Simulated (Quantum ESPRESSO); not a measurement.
# AlAu (Pm-3m) in Quantum ESPRESSO: further runs

The runs below take AlAu through phonons, Hubbard U by linear response, with PBEsol, PBEsol+U.

All numbers are computed with Quantum ESPRESSO 7.5; they aren't measurements. Logs are shortened: lines on timing, memory, paths and dates and some standing lists are left out, and cuts for length are marked.

### Step 1. The structure

Symmetry: Pm-3m, No. 221, cubic system. Conventional cell: a = 3.224 Å, b = 3.224 Å, c = 3.224 Å, α = 90.00°, β = 90.00°, γ = 90.00°. Au (site symmetry m-3m) is surrounded by 8 Al at 2.79 Å. Around Al (site symmetry m-3m) lie 8 Au at 2.79 Å.

The cell comes from a database or a generator and needn't be the stable form of this composition.

### Step 2. Phonons, PBEsol, target pressure 10 GPa, at which the enthalpy is minimised

File pw.in:

```
&CONTROL
  calculation = 'scf'
  prefix = 'pwscf'
  outdir = './tmp'
  pseudo_dir = './pseudo'
  tprnfor = .true.
  tstress = .true.
  disk_io = 'low'
/
&SYSTEM
  ibrav = 0
  nat = 2
  ntyp = 2
  ecutwfc = 45
  ecutrho = 360
  nbnd = 13
  occupations = 'smearing'
  smearing = 'mv'
  degauss = 0.01469973
/
&ELECTRONS
  conv_thr = 4d-10
  electron_maxstep = 120
  mixing_beta = 0.5
/
ATOMIC_SPECIES
Au   196.9666 au_pbesol_v1.uspp.F.UPF
Al    26.9815 al_pbesol_v1.uspp.F.UPF
CELL_PARAMETERS bohr
   6.0923674217    0.0000000000    0.0000000000
   0.0000000000    6.0923674217    0.0000000000
   0.0000000000    0.0000000000    6.0923674217
ATOMIC_POSITIONS bohr
Au     3.0461837108    3.0461837108    3.0461837108
Al     0.0000000000    0.0000000000    0.0000000000
K_POINTS automatic
8 8 8 0 0 0
```

File relax.in:

```
&CONTROL
  calculation = 'vc-relax'
  prefix = 'pwscf'
  outdir = './tmp'
  pseudo_dir = './pseudo'
  tprnfor = .true.
  tstress = .true.
  disk_io = 'low'
  nstep = 40
  forc_conv_thr = 0.0001
  etot_conv_thr = 1d-06
/
&SYSTEM
  ibrav = 0
  nat = 2
  ntyp = 2
  ecutwfc = 45
  ecutrho = 360
  nbnd = 13
  occupations = 'smearing'
  smearing = 'mv'
  degauss = 0.01469973
/
&ELECTRONS
  conv_thr = 4d-10
  electron_maxstep = 120
  mixing_beta = 0.5
/
&IONS
  ion_dynamics = 'bfgs'
/
&CELL
  cell_dynamics = 'bfgs'
  press = 100
  press_conv_thr = 0.2
/
ATOMIC_SPECIES
Au   196.9666 au_pbesol_v1.uspp.F.UPF
Al    26.9815 al_pbesol_v1.uspp.F.UPF
CELL_PARAMETERS bohr
   6.0923674217    0.0000000000    0.0000000000
   0.0000000000    6.0923674217    0.0000000000
   0.0000000000    0.0000000000    6.0923674217
ATOMIC_POSITIONS bohr
Au     3.0461837108    3.0461837108    3.0461837108
Al     0.0000000000    0.0000000000    0.0000000000
K_POINTS automatic
8 8 8 0 0 0
```

File scf2.in:

```
&CONTROL
  calculation = 'scf'
  prefix = 'pwscf'
  outdir = './tmp'
  pseudo_dir = './pseudo'
  tprnfor = .true.
  tstress = .true.
  disk_io = 'low'
/
&SYSTEM
  ibrav = 0
  nat = 2
  ntyp = 2
  ecutwfc = 45
  ecutrho = 360
  nbnd = 13
  occupations = 'smearing'
  smearing = 'mv'
  degauss = 0.01469973
/
&ELECTRONS
  conv_thr = 1d-13
  electron_maxstep = 120
  mixing_beta = 0.5
  startingpot = 'file'
  startingwfc = 'file'
/
ATOMIC_SPECIES
Au   196.9666 au_pbesol_v1.uspp.F.UPF
Al    26.9815 al_pbesol_v1.uspp.F.UPF
CELL_PARAMETERS bohr
   5.8677159931    0.0000000000    0.0000000000
   0.0000000000    5.8677159931    0.0000000000
   0.0000000000    0.0000000000    5.8677159931
ATOMIC_POSITIONS bohr
Au     2.9338579966    2.9338579966    2.9338579966
Al     0.0000000000    0.0000000000    0.0000000000
K_POINTS automatic
8 8 8 0 0 0
```

File ph.in:

```
phonons of AlAu
&INPUTPH
  prefix = 'pwscf'
  outdir = './tmp'
  tr2_ph = 1d-18
  fildyn = 'dyn'
  niter_ph = 90
  alpha_mix(1) = 0.4
/
0.0000000000 0.0000000000 0.0000000000
```

File dynmat.in:

```
&INPUT
  fildyn = 'dyn'
  asr = 'crystal'
  filout = 'dynmat.disp'
  fileig = 'dynmat.eig'
/
```

Potentials or basis: GBRV 1.5 PBEsol.

Run with:

```bash
$ OMP_NUM_THREADS=1 pw.x -in pw.in > pw.out
$ OMP_NUM_THREADS=1 pw.x -in relax.in > relax.out
$ OMP_NUM_THREADS=1 pw.x -in scf2.in > scf2.out
$ OMP_NUM_THREADS=1 ph.x -in ph.in > ph.out
$ OMP_NUM_THREADS=1 dynmat.x -in dynmat.in > dynmat.out
```

pw.out:

```text
This program is part of the open-source Quantum ESPRESSO suite
     for quantum simulation of materials; please cite
[... 9 lines left out ...]
     --------------------
     sticks:   dense  smooth     PW     G-vecs:    dense   smooth      PW
     Sum        1069     529    177                26001     9171    1743

     Using Slab Decomposition

     bravais-lattice index     =            0
     lattice parameter (alat)  =       6.0924  a.u.
     unit-cell volume          =     226.1300 (a.u.)^3
     number of atoms/cell      =            2
     number of atomic types    =            2
     number of electrons       =        14.00
     number of Kohn-Sham states=           13
     kinetic-energy cutoff     =      45.0000  Ry
     charge density cutoff     =     360.0000  Ry
     scf convergence threshold =      4.0E-10
     mixing beta               =       0.5000
     number of iterations used =            8  plain     mixing
     Exchange-correlation= SLA  PW   PSX  PSC
                           (   1   4  10   8   0   0   0)

     celldm(1)=   6.092367  celldm(2)=   0.000000  celldm(3)=   0.000000
     celldm(4)=   0.000000  celldm(5)=   0.000000  celldm(6)=   0.000000

     crystal axes: (cart. coord. in units of alat)
               a(1) = (   1.000000   0.000000   0.000000 )
               a(2) = (   0.000000   1.000000   0.000000 )
               a(3) = (   0.000000   0.000000   1.000000 )

     reciprocal axes: (cart. coord. in units 2 pi/alat)
               b(1) = (  1.000000  0.000000  0.000000 )
               b(2) = (  0.000000  1.000000  0.000000 )
               b(3) = (  0.000000  0.000000  1.000000 )

     PseudoPot. # 1 for Au read from file:
     au_pbesol_v1.uspp.F.UPF
     Pseudo is Ultrasoft + core correction, Zval = 11.0
     Generated by new atomic code, or converted to UPF format
     Using radial grid of  985 points,  7 beta functions with:
                l(1) =   0
                l(2) =   0
                l(3) =   1
                l(4) =   1
                l(5) =   2
                l(6) =   2
                l(7) =   3
     Q(r) pseudized with  6 coefficients,  rinner =    1.900   1.900   1.900
                                                       1.900   1.900   1.900
                                                       1.900

     PseudoPot. # 2 for Al read from file:
     al_pbesol_v1.uspp.F.UPF
     Pseudo is Ultrasoft + core correction, Zval =  3.0
     Generated by new atomic code, or converted to UPF format
     Using radial grid of  893 points,  3 beta functions with:
                l(1) =   0
                l(2) =   1
                l(3) =   2
     Q(r) pseudized with  8 coefficients,  rinner =    0.900   0.900   0.900
                                                       0.900   0.900

     atomic species   valence    mass     pseudopotential
     Au               11.00   196.96660     Au( 1.00)
     Al                3.00    26.98150     Al( 1.00)

     48 Sym. Ops., with inversion, found

   Cartesian axes

     site n.     atom                  positions (alat units)
         1        Au     tau(   1) = (   0.5000000   0.5000000   0.5000000  )
         2        Al     tau(   2) = (   0.0000000   0.0000000   0.0000000  )

     number of k points=    35  Marzari-Vanderbilt smearing, width (Ry)=  0.0147
                       cart. coord. in units 2pi/alat
        k(    1) = (   0.0000000   0.0000000   0.0000000), wk =   0.0039062
        k(    2) = (   0.0000000   0.0000000   0.1250000), wk =   0.0234375
        k(    3) = (   0.0000000   0.0000000   0.2500000), wk =   0.0234375
        k(    4) = (   0.0000000   0.0000000   0.3750000), wk =   0.0234375
        k(    5) = (   0.0000000   0.0000000  -0.5000000), wk =   0.0117188
        k(    6) = (   0.0000000   0.1250000   0.1250000), wk =   0.0468750
[... 27 lines left out ...]
        k(   34) = (   0.3750000  -0.5000000  -0.5000000), wk =   0.0234375
        k(   35) = (  -0.5000000  -0.5000000  -0.5000000), wk =   0.0039062

     Dense  grid:    26001 G-vectors     FFT dimensions: (  40,  40,  40)

     Smooth grid:     9171 G-vectors     FFT dimensions: (  27,  27,  27)

     Initial potential from superposition of free atoms

     starting charge      13.9975, renormalised to      14.0000
     Starting wfcs are   13 randomized atomic wfcs

     Self-consistent Calculation

     iteration #  1     ecut=    45.00 Ry     beta= 0.50
     Davidson diagonalization with overlap
     ethr =  1.00E-02,  avg # of iterations =  4.0

     total energy              =    -121.35825220 Ry
     estimated scf accuracy    <       0.24373108 Ry

     iteration #  2     ecut=    45.00 Ry     beta= 0.50
     Davidson diagonalization with overlap
     ethr =  1.74E-03,  avg # of iterations =  2.0

     total energy              =    -121.43669187 Ry
     estimated scf accuracy    <       0.09848069 Ry

     iteration #  3     ecut=    45.00 Ry     beta= 0.50
     Davidson diagonalization with overlap
     ethr =  7.03E-04,  avg # of iterations =  1.0

     total energy              =    -121.45193056 Ry
     estimated scf accuracy    <       0.00154521 Ry

     iteration #  4     ecut=    45.00 Ry     beta= 0.50
     Davidson diagonalization with overlap
     ethr =  1.10E-05,  avg # of iterations =  4.1

     total energy              =    -121.45262575 Ry
     estimated scf accuracy    <       0.00071099 Ry

     iteration #  5     ecut=    45.00 Ry     beta= 0.50
     Davidson diagonalization with overlap
     ethr =  5.08E-06,  avg # of iterations =  1.1
[... 22 lines left out ...]
     total energy              =    -121.45263817 Ry
     estimated scf accuracy    <       0.00000006 Ry

     iteration #  9     ecut=    45.00 Ry     beta= 0.50
     Davidson diagonalization with overlap
     ethr =  4.51E-10,  avg # of iterations =  3.6

     total energy              =    -121.45263821 Ry
     estimated scf accuracy    <          1.4E-09 Ry

     iteration # 10     ecut=    45.00 Ry     beta= 0.50
     Davidson diagonalization with overlap
     ethr =  1.01E-11,  avg # of iterations =  3.0

     total energy              =    -121.45263821 Ry
     estimated scf accuracy    <          1.1E-09 Ry

     iteration # 11     ecut=    45.00 Ry     beta= 0.50
     Davidson diagonalization with overlap
     ethr =  7.72E-12,  avg # of iterations =  1.6

     End of self-consistent calculation

          k = 0.0000 0.0000 0.0000 (  1189 PWs)   bands (ev):

     1.1778   5.9210   5.9210   7.8045   7.8045   7.8045  15.3250  15.3250
    15.3250  19.0747  19.9174  19.9174  29.2083

          k = 0.0000 0.0000 0.1250 (  1177 PWs)   bands (ev):

     1.4314   5.9687   6.0131   7.6537   7.6537   7.8204  13.6801  15.7148
    15.7148  19.5184  19.6670  21.5918  27.0090

          k = 0.0000 0.0000 0.2500 (  1153 PWs)   bands (ev):

     2.1650   6.0874   6.1674   7.3246   7.3246   7.8591  11.3464  16.7612
    16.7612  19.0837  19.9206  24.4741  24.4746

          k = 0.0000 0.0000 0.3750 (  1165 PWs)   bands (ev):

     3.2747   5.9504   6.2118   7.0330   7.0330   7.8983   9.7032  18.2477
    18.2477  18.5272  20.5838  22.1695  22.1695

          k = 0.0000 0.0000-0.5000 (  1166 PWs)   bands (ev):

     4.2111   5.3058   6.2650   6.9210   6.9210   7.9146   9.2033  18.3036
    19.7878  19.7878  20.3700  20.3700  21.4620

          k = 0.0000 0.1250 0.1250 (  1163 PWs)   bands (ev):

     1.6820   6.0310   6.0986   7.4845   7.6427   7.7043  13.9163  14.1342
    16.0935  19.5573  21.5402  21.6372  25.1842
[... 21 lines left out ...]
          k = 0.0000 0.2500 0.3750 (  1154 PWs)   bands (ev):

     4.0289   5.6820   6.7494   7.1343   7.3492   7.4824  10.3107  13.6977
    17.0392  19.1942  20.7954  22.5197  24.5111

          k = 0.0000 0.2500-0.5000 (  1134 PWs)   bands (ev):

     4.8261   5.1655   6.7590   7.0305   7.5057   7.8520   9.2337  14.9853
    15.4856  20.0131  20.6834  21.6376  24.2465

          k = 0.0000 0.3750 0.3750 (  1155 PWs)   bands (ev):

     4.4757   5.7139   7.1904   7.2378   7.5443   7.5496  10.4017  12.1917
    15.0839  19.6358  21.5230  23.1950  23.9434

          k = 0.0000 0.3750-0.5000 (  1142 PWs)   bands (ev):

     4.5789   5.8271   7.1107   7.2462   7.6285   8.6174   9.2233  12.5524
    13.8920  19.7428  21.9424  23.6254  23.6364

          k = 0.0000-0.5000-0.5000 (  1132 PWs)   bands (ev):

     4.4875   6.0483   7.1447   7.1447   8.6254   9.0302   9.0302  11.2467
    13.1921  19.6273  23.2745  23.2745  23.9464

          k = 0.1250 0.1250 0.1250 (  1168 PWs)   bands (ev):

     1.9293   6.1429   6.1429   7.4541   7.5365   7.5365  14.1011  14.4902
    14.4902  21.3179  21.3179  22.0229  24.7646

          k = 0.1250 0.1250 0.2500 (  1156 PWs)   bands (ev):

     2.6386   6.2567   6.2976   7.1711   7.2175   7.5734  11.9639  15.0324
    15.4008  20.6396  21.6283  22.9802  23.8271

          k = 0.1250 0.1250 0.3750 (  1159 PWs)   bands (ev):

     3.7003   5.8879   6.3937   6.8322   7.4231   7.6280  10.0702  16.2016
    16.5575  19.6213  19.7208  22.7562  23.1686

          k = 0.1250 0.1250-0.5000 (  1164 PWs)   bands (ev):

     4.7446   5.0731   6.4855   6.6682   7.6509   7.7057   9.2365  17.3494
    17.6314  17.8991  18.8716  22.3889  23.3382

          k = 0.1250 0.2500 0.2500 (  1154 PWs)   bands (ev):

     3.2924   6.1998   6.6117   6.9843   7.2306   7.3258  12.5990  12.9059
    16.0226  19.4005  21.9243  23.0751  23.1361

          k = 0.1250 0.2500 0.3750 (  1155 PWs)   bands (ev):

     4.1976   5.8559   6.6473   6.8565   7.3572   7.6871  10.5983  13.9406
    16.9996  17.4230  20.5175  22.6962  23.8909

          k = 0.1250 0.2500-0.5000 (  1144 PWs)   bands (ev):

     4.8852   5.4229   6.5699   6.8203   7.3904   8.4527   9.2957  15.3415
    15.5488  17.9560  19.4399  22.5045  24.5438

          k = 0.1250 0.3750 0.3750 (  1156 PWs)   bands (ev):

     4.5927   5.9261   6.7610   6.8501   7.8017   7.9507  10.8525  12.3329
    15.1937  17.9110  21.0283  22.0815  23.7073

          k = 0.1250 0.3750-0.5000 (  1144 PWs)   bands (ev):

     4.6829   6.0755   6.6353   6.8580   7.9135   9.2560   9.4075  12.8416
    13.8562  18.3841  20.7332  21.8994  24.7354

          k = 0.1250-0.5000-0.5000 (  1156 PWs)   bands (ev):

     4.5999   6.3570   6.6820   6.6820   8.6320   9.7085   9.7085  11.3224
    13.0924  18.5867  21.6058  21.6058  23.7019

          k = 0.2500 0.2500 0.2500 (  1166 PWs)   bands (ev):

     3.8664   6.4518   6.4518   7.1121   7.1488   7.1488  13.4040  13.6100
    13.6100  19.1904  20.7094  20.7094  25.5128

          k = 0.2500 0.2500 0.3750 (  1160 PWs)   bands (ev):

     4.5758   6.1779   6.2094   7.1232   7.2109   7.9913  11.3117  14.3022
    14.9873  17.3822  18.5355  21.2080  25.3390

          k = 0.2500 0.2500-0.5000 (  1140 PWs)   bands (ev):

     4.9807   5.9266   6.1035   7.1324   7.2558   9.3932   9.4597  15.1659
    16.0914  16.5367  16.7295  21.5464  24.7173

          k = 0.2500 0.3750 0.3750 (  1149 PWs)   bands (ev):

     4.8728   5.9720   6.1610   7.1622   7.9692   8.4709  11.9602  12.6489
    15.0955  16.1766  18.6744  19.6882  23.1970

          k = 0.2500 0.3750-0.5000 (  1152 PWs)   bands (ev):

     4.9494   5.9863   6.0447   7.1815   8.1298   9.8683  10.3753  13.6633
    13.6799  16.8124  17.8165  20.0261  22.0140

          k = 0.2500-0.5000-0.5000 (  1140 PWs)   bands (ev):

     4.8957   6.0131   6.0131   7.1962   8.6480  11.0204  11.0204  11.5967
    12.7687  17.1614  19.2944  19.2944  20.0923

          k = 0.3750 0.3750 0.3750 (  1136 PWs)   bands (ev):

     5.1346   5.7412   5.7412   8.0500   8.0500   9.3156  12.8379  13.3913
    13.3913  15.9858  17.5303  17.5303  20.7951

          k = 0.3750 0.3750-0.5000 (  1138 PWs)   bands (ev):

     5.2092   5.5930   5.6900   8.0757   8.3289  10.6978  11.4878  13.1371
    14.5143  15.5280  16.1711  18.2130  19.2814

          k = 0.3750-0.5000-0.5000 (  1128 PWs)   bands (ev):

     5.2362   5.5546   5.5546   8.2037   8.6641  12.2950  12.3001  12.4916
    12.4916  16.3204  16.7940  17.2231  17.2231

          k =-0.5000-0.5000-0.5000 (  1088 PWs)   bands (ev):

     5.3951   5.3951   5.3951   8.6708   8.6708  12.0582  13.4430  13.4430
    13.4430  14.6399  16.0720  16.0720  16.0720

     the Fermi energy is    12.5085 ev

!    total energy              =    -121.45263821 Ry
     estimated scf accuracy    <          2.9E-11 Ry
     smearing contrib. (-TS)   =      -0.00009340 Ry
     internal energy E=F+TS    =    -121.45254481 Ry

     The total energy is F=E-TS. E is the sum of the following terms:
     one-electron contribution =      -0.07376980 Ry
     hartree contribution      =      14.03061793 Ry
     xc contribution           =     -66.17908932 Ry
     ewald contribution        =     -69.23030362 Ry

     convergence has been achieved in  11 iterations

     Forces acting on atoms (cartesian axes, Ry/au):

     atom    1 type  1   force =     0.00000000    0.00000000    0.00000000
     atom    2 type  2   force =     0.00000000    0.00000000    0.00000000

     Total force =     0.000000     Total SCF correction =     0.000000

     Computing stress (Cartesian axis) and pressure

          total   stress  (Ry/bohr**3)                   (kbar)     P=      -52.13
  -0.00035434   0.00000000   0.00000000          -52.13        0.00        0.00
   0.00000000  -0.00035434   0.00000000            0.00      -52.13        0.00
   0.00000000   0.00000000  -0.00035434            0.00        0.00      -52.13

=------------------------------------------------------------------------------=
   JOB DONE.
=------------------------------------------------------------------------------=
```

Wall time 3.4 min (1 thread of Intel Xeon Platinum 8488C (Sapphire Rapids), shared host); peak memory 0.22 GiB.

What came out:

```yaml
Free_energy: -1652.4148 eV
Relaxed_volume: 14.97 Å³/atom
Relaxed_cell: a = 3.105 Å, b = 3.105 Å, c = 3.105 Å, α = 90.00°, β = 90.00°, γ = 90.00°
Space_group_after_relaxing_to_0.05_Å: Pm-3m (No. 221)
Pressure_after_relaxing: 10.0 GPa
Band_gap_on_the_k_mesh: none (metal or under the smearing width)
Highest_phonon_frequency_at_Γ: 204 cm⁻¹
```

Step by step:
| step | energy change (eV) | largest force (eV/Å) | pressure (GPa) | volume (Å³) |
| --- | --- | --- | --- | --- |
| 1 | 0.0000 | 0.0000 | -5.21 | 33.51 |
| 2 | -0.0141 | 0.0000 | 4.27 | 30.98 |
| 3 | 0.0529 | 0.0000 | 11.96 | 29.63 |
| 4 | 0.0302 | 0.0000 | 9.86 | 29.96 |
| 5 | 0.0316 | 0.0000 | 10.00 | 29.94 |

Final structure:
```
Au Al
1.0
     3.10506    0.00000    0.00000
     0.00000    3.10506    0.00000
     0.00000    0.00000    3.10506
Au Al
1 1
Direct
  0.50000 0.50000 0.50000
  0.00000 0.00000 0.00000
```

Phonon frequencies in cm⁻¹ (negative: imaginary):
| q point | frequencies |
| --- | --- |
| (0.000, 0.000, 0.000) | -10 -10 -10 204 204 204 |

Optical modes at Γ, degenerate ones joined:
| cm⁻¹ | components | symmetry | active in |
| --- | --- | --- | --- |
| 204 | 3 | T1u | IR |

Caveat: the mesh is thin for the phonons of a metal; the cell is more than 3 GPa from zero pressure, which shifts response properties.

(Part 1 of 3 ends here.)
